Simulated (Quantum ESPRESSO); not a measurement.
## NiTe2 (Melonite) under changes of volume

One of the cells (22.795 Å³/atom); the others are scaled copies at fixed shape and fractional positions:

```
CELL_PARAMETERS angstrom
3.86100 0.00000 0.00000
-1.93050 3.34372 0.00000
0.00000 0.00000 5.29700
ATOMIC_POSITIONS crystal
Te 0.66667 0.33333 0.75000
Te 0.33333 0.66667 0.25000
Ni 0.00000 0.00000 0.00000
```

```yaml
Program: Quantum ESPRESSO 7.5
Functional: PBE
Potentials_or_basis: SSSP 1.3 efficiency PBE
Cutoff: 748 eV
Density_cutoff: 5987 eV
k_mesh: 8 × 8 × 5
Occupations: fermi-dirac, width 0.05 eV
Spin: collinear spin, ferromagnetic start
Starting_moments: "[0.0, 0.0, 1.0] μB"
```

```tsv
volume (Å³/atom)	energy over the lowest point (meV/atom)	pressure (GPa)	largest force (eV/Å)
21.427	44.32	8.1	0.620
21.883	24.53	5.8	0.439
22.339	11.00	3.7	0.272
22.795	3.02	1.9	0.118
23.251	0.00	0.2	0.023
23.707	?	?	?
24.163	6.71	-2.6	0.271
```

**Question.** What does the run at 23.707 Å³/atom give?

**Answer.** Energy over the lowest point 1.39 meV/atom; pressure -1.2 GPa; largest force 0.152 eV/Å.

Worked out: A Birch-Murnaghan fit of order 3 (a polynomial in V^(-2/3)) to the other rows has its minimum at 23.33 Å³/atom with B0 = V·E''(V) = 78 GPa and B' = 4.9 at fixed shape and positions, which overstates the stiffness. It gives 1.39 meV/atom at 23.707 Å³/atom, against the run's 1.39, and -dE/dV = -1.2 GPa, against -1.2.

Energies are extrapolated to zero smearing.

Run times: 7 timed runs behind this (PBE single point; inputs of 3 atoms) needed 80 to 99 s of wall time each (median 94 s), on 2 MPI ranks of Arm Neoverse V2. Launch command: `OMP_NUM_THREADS=1 mpirun -n 2 pw.x -nk 2 -in pw.in > pw.out`. The hosts were shared with other jobs, which can slow a run.
